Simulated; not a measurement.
# AgI: density of states with PBE+U

AgI:

```xyz
2
Lattice="0.0000 3.2365 3.2365 3.2365 0.0000 3.2365 3.2365 3.2365 0.0000" Properties=species:S:1:pos:R:3 pbc="T T T"
I     4.8548    4.8548    4.8548
Ag    0.0000    0.0000    0.0000
```

Measurements of this composition are mostly on another form, of space group No. 229.

```json
{
  "Program": "unnamed code",
  "Task": "density of states",
  "Functional": "PBE",
  "Potentials or basis": "all-electron LAPW, scalar-relativistic",
  "Cutoff": "251 eV (chosen from the basis error)",
  "Basis error allowed": "0.001 eV/atom",
  "k mesh": "7 × 7 × 7",
  "Occupations": "fermi-dirac, width 0.05 eV",
  "Spin": "no spin polarisation",
  "Hubbard terms": "Ag d U = 6 eV"
}
```

* Pressure: 3.0 GPa
* Band gap on the k mesh: 1.93 eV, direct

Levels at points of the mesh, in eV from the valence-band top:
```
           k point  band 20  band 21  band 22  band 23  band 24  band 25
(0.00, 0.00, 0.00)     0.00     0.00     0.00     1.93     6.34     6.34
```

States per cell in windows of 1 eV (zero at the valence-band top; states under -8 eV left out):
```
from (eV)  total
     -8.0   0.00
     -7.0   0.00
     -6.0   9.44
     -5.0   0.56
     -4.0   0.96
     -3.0   0.81
     -2.0   2.59
     -1.0   1.64
      0.0   0.00
      1.0   0.00
      2.0   0.05
      3.0   0.51
      4.0   1.54
      5.0   1.19
      6.0   1.54
      7.0   2.01
```

It took 12 s on 1 thread of Arm Neoverse V2, with other jobs on the host, peak memory 0.31 GiB.

Caveat: U is the effective U less J, on atomic orbitals that reach past the spheres; spin-orbit coupling is left out, which moves the levels of the heavy elements.
